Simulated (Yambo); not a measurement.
# HgSe (F-43m) in Yambo: further runs, part 4 of 5

Yambo 5.3.0. Earlier steps stand in the parts before.

**5. G0W0 quasiparticle levels, LDA**

g0w05.in

```
gw0
dyson
el_el_corr
rim_cut
HF_and_locXC
ppa
em1d
RandQpts= 1000000
RandGvec= 50 RL
EXXRLvcs= 52 Ry
VXCRLvcs= 52 Ry
Chimod= "HARTREE"
% BndsRnXp
 1 | 58 |
%
NGsBlkXp= 15 Ry
% LongDrXp
 1 | 1 | 1 |
%
PPAPntXp= 27.21138 eV
% GbndRnge
 1 | 38 |
%
GTermKind= "BG"
DysSolver= "n"
ExtendOut
% QPkrange
 1 | 1 | 18 | 21 |
 8 | 8 | 18 | 21 |
%
```

scf.in

```
&CONTROL
  calculation = 'scf'
  prefix = 'pwscf'
  outdir = './tmp'
  pseudo_dir = './pseudo'
/
&SYSTEM
  ibrav = 0
  nat = 2
  ntyp = 2
  ecutwfc = 52
  nbnd = 26
  occupations = 'smearing'
  smearing = 'fd'
  degauss = 0.00367493
  force_symmorphic = .true.
/
&ELECTRONS
  conv_thr = 4d-10
  electron_maxstep = 120
  mixing_beta = 0.5
/
ATOMIC_SPECIES
Hg   200.5920 Hg.upf
Se    78.9710 Se.upf
CELL_PARAMETERS angstrom
   0.0000000000    3.0390000000    3.0390000000
   3.0390000000    0.0000000000    3.0390000000
   3.0390000000    3.0390000000    0.0000000000
ATOMIC_POSITIONS crystal
Hg     0.0000000000    0.0000000000    0.0000000000
Se     0.7500000000    0.7500000000    0.7500000000
K_POINTS automatic
8 8 8 0 0 0
```

nscf.in

```
&CONTROL
  calculation = 'nscf'
  prefix = 'pwscf'
  outdir = './tmp'
  pseudo_dir = './pseudo'
/
&SYSTEM
  ibrav = 0
  nat = 2
  ntyp = 2
  ecutwfc = 52
  nbnd = 58
  occupations = 'smearing'
  smearing = 'fd'
  degauss = 0.00367493
  force_symmorphic = .true.
/
&ELECTRONS
  conv_thr = 1d-08
  diago_full_acc = .true.
  diago_thr_init = 1d-06
/
ATOMIC_SPECIES
Hg   200.5920 Hg.upf
Se    78.9710 Se.upf
CELL_PARAMETERS angstrom
   0.0000000000    3.0390000000    3.0390000000
   3.0390000000    0.0000000000    3.0390000000
   3.0390000000    3.0390000000    0.0000000000
ATOMIC_POSITIONS crystal
Hg     0.0000000000    0.0000000000    0.0000000000
Se     0.7500000000    0.7500000000    0.7500000000
K_POINTS automatic
4 4 4 0 0 0
```

Potentials or basis: PseudoDojo 0.4.1 SR LDA standard.

Launch:

```bash
$ OMP_NUM_THREADS=1 pw.x -in scf.in > scf.out
$ OMP_NUM_THREADS=1 pw.x -in nscf.in > nscf.out
$ cd tmp/pwscf.save; p2y; mv SAVE ../..; cd ../..
$ OMP_NUM_THREADS=1 yambo
$ mkdir -p g0w05; ln -s $PWD/g0w00/ndb.pp* g0w05/
$ mkdir -p g0w05; ln -s $PWD/g0w00/ndb.RIM g0w05/
$ OMP_NUM_THREADS=1 yambo -F g0w05.in -J g0w05 -C g0w05_out
```

Yambo's report:

```text
[... sections 02.01 to 02.04 as in the set-up run ...]

  [02.05] Energies & Occupations
  ==============================

  [X] === General ===
  [X] Electronic Temperature                        :  0.258693E-1   300.200    [eV K]
  [X] Bosonic    Temperature                        :  0.258606E-1   300.100    [eV K]
  [X] Finite Temperature mode                       : yes
  [X] El. density                                   :  0.64133E+24 [cm-3]
  [X] Fermi Level                                   :  8.808056 [eV]

  [X] === Gaps and Widths ===
  [X] Conduction Band Min                           :  8.808056 [eV]
  [X] Valence Band Max                              :  8.808056 [eV]
  [X] Filled Bands                                  :  16
  [X] Metallic Bands                                :  17  19
  [X] Empty Bands                                   :   20   58

  [X] === Metallic Characters ===
  [X] N of el / N of met el                         :  36.00000   3.99998
  [X] Average metallic occ.                         :  0.333332

  [WARNING] [X] Metallic system

 [03] Transferred momenta grid and indexing
 ==========================================

 IBZ Q-points                                      :   8
 BZ  Q-points                                      :   64

 K/Q-points units:
 rlu = crystal or reduced units; cc = cartesian coordinates; iku = interal k-units

 Q [1]          [rlu]:  0.000000  0.000000  0.000000
 Q [2]          [rlu]: -0.34484E-16 -0.20606E-16  0.25000
 Q [3]          [rlu]:  0.68968E-16  0.41212E-16 -0.50000
 Q [4]          [rlu]: -0.30408E-16  0.25000      0.25000
 Q [5]          [rlu]: -0.41201E-16  0.25000      0.50000
 Q [6]          [rlu]:  0.13457E-16  0.25000     -0.25000
 Q [7]          [rlu]:  0.60816E-16 -0.50000     -0.50000
 Q [8]          [rlu]:  0.250000 -0.500000 -0.250000

 [04] Coloumb potential Random Integration (RIM)
 ===============================================

 Summary of Coulomb integrals for non-metallic bands |Q|[au] RIM/Bare

[... 144 lines left out ...]
   Current Q-pt index             :   7
   :: PP condition fails/total    :  0.227938
   :: Time ordering fails/rest    :  0.499935
   :: Mean rel dev of PP cond     :  0.227929
   Current Q-pt index             :   8
   :: PP condition fails/total    :  0.225000
   :: Time ordering fails/rest    :  0.500013
   :: Mean rel dev of PP cond     :  0.224994

  [08.02] QP properties and I/O
  =============================

  Legend (energies in eV)
  - B  : Band       - Eo  : bare energy
  - E  : QP energy  - Z   : Renormalization factor
  - So : Sc(Eo)     - S   : Sc(E)
  - dSp: Sc derivative precision

  - lXC: Local XC (Slater exchange(X)+Perdew & Wang(C))
  -nlXC: non-Local XC (Hartree-Fock)

  QP [eV] @ K [1] (iku):  0.000000  0.000000  0.000000
   B=18 Eo= -0.02 E= -0.39 E-Eo= -0.37 Re(Z)=0.76 Im(Z)=-0.283041E-2 nlXC= -18.8099 lXC= -16.6228 So=  1.70043
   B=19 Eo= -0.02 E= -0.32 E-Eo= -0.30 Re(Z)=0.76 Im(Z)=-0.283049E-2 nlXC= -18.8099 lXC= -16.6228 So=  1.78795
   B=20 Eo=  5.50 E=  5.93 E-Eo=  0.43 Re(Z)=0.77 Im(Z)= -0.07947 nlXC= -6.13714 lXC=-10.97095 So= -4.27553
   B=21 Eo=  5.50 E=  5.91 E-Eo=  0.41 Re(Z)=0.77 Im(Z)= -0.07954 nlXC= -6.13714 lXC=-10.97095 So= -4.29624

  QP [eV] @ K [8] (iku): -0.500000  0.250000  0.000000
   B=18 Eo= -2.46 E= -2.92 E-Eo= -0.46 Re(Z)=0.81 Im(Z)=  0.03508 nlXC=-18.08477 lXC=-14.55825 So=  2.96384
   B=19 Eo=  3.55 E=  3.68 E-Eo=  0.13 Re(Z)=0.78 Im(Z)=-0.113389E-1 nlXC= -10.6947 lXC= -14.7553 So= -3.89839
   B=20 Eo=  5.02 E=  4.97 E-Eo= -0.05 Re(Z)=0.78 Im(Z)= -0.06782 nlXC= -7.09304 lXC=-11.15331 So= -4.11909
   B=21 Eo=  5.94 E=  6.29 E-Eo=  0.35 Re(Z)=0.76 Im(Z)= -0.05381 nlXC= -5.96191 lXC=-10.94595 So= -4.52513

  [WR./g0w05//ndb.QP]-------------------------------------------------------------
   Lattice constants                                :  5.742878  5.742878  5.742878
   Coulomb cutoff potential                         : none
   Electronic Temperature                           :  300.2000 [K]
   Bosonic    Temperature                           :  300.1000 [K]
   Green`s function   energies                      : Slater exchange(X)+Perdew & Wang(C)
   wavefunctions                                    : Slater exchange(X)+Perdew & Wang(C)
   PPA    diel. fun.  energies                      : Slater exchange(X)+Perdew & Wang(C)
   wavefunctions                                    : Slater exchange(X)+Perdew & Wang(C)
   QP tot states                                    :   8
   GW solver                                        : Newton
   GW approximation                                 : PPA
   PPA imaginary Energy                             :  27.21138 ev
   RIM G`s                                          :   51
   RIM random pts                                   :  1000000
   dS/dw steps                                      :  2
   dS/dw step                                       :  0.100000 ev
   X G`s                                            :   387 used
   X G`s                                            :   387 disk
   X bands                                          :    1   58
   X poles                                          :  100.0000 o/o
   X e/h E range                                    : -1.000000 -1.000000 ev
   X Hxc Kernel                                     : HARTREE
   X BZ energy Double Grid                          : no
   X Optical Averaged directions                    : none
   Sc/G bands                                       :    1   38
   Sc/G damping                                     :  0.100000 ev
   Sc bands terminator                              : yes
   Sc terminator kind                               : BG
   Sc Terminator pole                               :  40.81708
   Sx RL components                                 :  2445

   QP @ state[ 1 ] K range                          :  1  1
   QP @ state[ 1 ] b range                          :  18  21
   QP @ state[ 2 ] K range                          :   8   8
   QP @ state[ 2 ] b range                          :  18  21
   GF energies kind                                 : Slater exchange(X)+Perdew & Wang(C)
   GF WF`s kind                                     : Slater exchange(X)+Perdew & Wang(C)
   Xs energies kind                                 : Slater exchange(X)+Perdew & Wang(C)
   Xs WF`s kind                                     : Slater exchange(X)+Perdew & Wang(C)
```

o-g0w05.qp:

```text
# GW solver                                       : Newton
# GW approximation                                : PPA
# PPA imaginary Energy                            :   27.2113800    [ev]
[... 39 lines left out ...]
         8                 20                 5.015541           4.969775          -0.045766          -11.15331          -7.093044          -4.119094          -4.106028          -7.566078           0.776520          -0.067819           3.051243           215.7193
         8                 21                 5.940567           6.286621           0.346055          -10.94595          -5.961914          -4.525126          -4.637983          -8.549490           0.757101          -0.053811          -44.23038           14.88144
#
```

What came out:

| Quantity | Value |
| --- | --- |
| Band gap on the k mesh, mean-field level | none (metal or under the smearing width) |

Quasiparticle terms (eV):
| k point | band | Kohn-Sham level | Vxc | Σx | Σc | Z | result |
| --- | --- | --- | --- | --- | --- | --- | --- |
| (0.000, 0.000, 0.000) | 18 | -0.02 | -16.62 | -18.81 | 1.70 | 0.76 | -0.39 |
| (0.000, 0.000, 0.000) | 19 | -0.02 | -16.62 | -18.81 | 1.79 | 0.76 | -0.32 |
| (0.000, 0.000, 0.000) | 20 | 5.50 | -10.97 | -6.14 | -4.28 | 0.77 | 5.93 |
| (0.000, 0.000, 0.000) | 21 | 5.50 | -10.97 | -6.14 | -4.30 | 0.77 | 5.91 |
| (0.250, -0.500, -0.250) | 18 | -2.46 | -14.56 | -18.08 | 2.96 | 0.81 | -2.92 |
| (0.250, -0.500, -0.250) | 19 | 3.55 | -14.76 | -10.69 | -3.90 | 0.78 | 3.68 |
| (0.250, -0.500, -0.250) | 20 | 5.02 | -11.15 | -7.09 | -4.12 | 0.78 | 4.97 |
| (0.250, -0.500, -0.250) | 21 | 5.94 | -10.95 | -5.96 | -4.53 | 0.76 | 6.29 |

Caveat: the k mesh is coarse (spacing up to 0.45 Å⁻¹), so the values aren't converged; the potentials hold a filled d shell without the s and p states of that shell, which can shift GW gaps by tenths of an eV, either way; the plasmon-pole model is rough for a metal; the screening block or the number of bands is too small for a converged GW gap; the ground state has no gap, which makes the many-body step unreliable; this version prints the column dSc/dw multiplied by 27.2; the terminator is approximate in this version, by hundredths of an eV. Spin-orbit coupling is left out, which matters for the levels of Hg.

(Continued in part 5 of 5.)

Run time: the Yambo run behind this (2 atoms in its input) took 3.4 min on one thread of Arm Neoverse V1. The host was shared with other jobs, which can slow a run. The ground-state run before it isn't counted.
